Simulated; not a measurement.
(CH3)3N on a (110) slab of AlAs (F-43m (No. 216)), 4 planes, outer planes AlAs (top) and AlAs (bottom), 1 a cell of 90.7 Å², relaxed and still whole (its atoms last):

```
CELL_PARAMETERS angstrom
8.01039 0.00000 0.00000
0.00000 11.32840 0.00000
0.00000 0.00000 27.00529
ATOMIC_POSITIONS crystal
Al 0.25000 0.75000 0.29624
Al 0.25000 0.25000 0.29624
Al 0.75000 0.75000 0.29624
Al 0.75000 0.25000 0.29624
As 0.50000 0.12500 0.29624
As 0.50000 0.62500 0.29624
As 0.00000 0.12500 0.29624
As 0.00000 0.62500 0.29624
Al 0.50000 0.50000 0.37039
Al 0.50000 0.00000 0.37039
Al 0.00000 0.50000 0.37039
Al 0.00000 0.00000 0.37039
As 0.75000 0.87500 0.37039
As 0.75000 0.37500 0.37039
As 0.25000 0.87500 0.37039
As 0.25000 0.37500 0.37039
Al 0.74994 0.25188 0.44796
Al 0.75075 0.75083 0.44792
Al 0.24999 0.25190 0.44796
Al 0.24922 0.75085 0.44793
As 0.99998 0.62587 0.44534
As 0.99999 0.12798 0.44456
As 0.49997 0.62708 0.44507
As 0.49996 0.12786 0.44442
Al 0.00000 0.96426 0.50114
Al 0.99997 0.46877 0.50614
Al 0.50005 0.96420 0.50094
Al 0.49986 0.46267 0.50175
As 0.25083 0.35805 0.52705
As 0.25017 0.86039 0.52672
As 0.74899 0.35813 0.52702
As 0.74988 0.86036 0.52672
C 0.14515 0.69490 0.65456
N 0.99667 0.62110 0.65596
C 0.00098 0.52692 0.62087
C 0.84283 0.68914 0.65400
H 0.15809 0.74378 0.61916
H 0.25675 0.63974 0.65939
H 0.14057 0.75931 0.68491
H 0.00042 0.56018 0.58079
H 0.89125 0.46962 0.62457
H 0.11490 0.47399 0.62490
H 0.82788 0.73762 0.61856
H 0.73543 0.62976 0.65838
H 0.84112 0.75355 0.68436
```

Theory: DFT PBE+D3(BJ), scalar-relativistic, plane waves, PAW. Plane waves to 420 eV, a k mesh through Γ of 2×2×1 on the computed 45-atom cell and Gaussian smearing (0.05 eV); no spin polarisation. The cell repeats along c with a dipole correction in the vacuum.

It binds with 0.40 eV a molecule against the clean slab and the free molecule (no zero-point or thermal terms); its shortest contact is H–Al 2.27 Å. Take first-order desorption with no barrier to adsorption, no reaction on the face and an assumed prefactor of 10^13 s⁻¹.

Q: How long does a molecule stay at 300 K?

A: τ = ν⁻¹·exp(E/k_BT) with k_BT = 0.0259 eV: E/k_BT = 15.5, so τ ≈ 5×10^-7 s. At about one hit a site a second (10⁻⁶ mbar) the coverage is near τ × 1 s⁻¹, so a layer needs roughly 2×10^0 mbar.

Q: Where does its peak lie in a desorption experiment heated at 2 K/s?

A: The peak obeys E/(k_B·T_p²) = (ν/β)·exp(−E/k_BT_p). Solving gives T_p ≈ 151 K (E/k_BT_p = 30.8). An error of 0.1 eV in E moves it by about 38 K, and larger molecules have larger prefactors, which lowers it.

Q: Is this physisorption or chemisorption?

A: The tightest contact, H–Al 2.27 Å, is 1.49 times the sum of covalent radii, and deformation and lateral interaction add up to +0.06 eV; about 0.05 e cross the plane between them. This is physisorption.

The clean reference is an ideal cut relaxed in this small cell. Real faces with dangling bonds reconstruct or are passivated, and a lower clean face would weaken the binding, shorten τ and lower T_p.

Wall time of the runs, where recorded: PBE+D3(BJ) cell relaxation (2 atoms), 1.8 s; PBE+D3(BJ) single point (3 runs, 13 to 45 atoms), 7.6 to 72 s each; PBE+D3(BJ) relaxation (4 runs, 13 to 45 atoms), 24 s to 25 min each. They ran on 4 threads of Arm Neoverse V1 or Arm Neoverse V2. Launch command of the longest: `dft run input.yaml --threads 4 --pin off --max-ram 10240MiB --backend cpu --events-out ev --progress --plain --runs-dir out`. Each time covers all that its run computed. The hosts were shared, and the program was a development build.
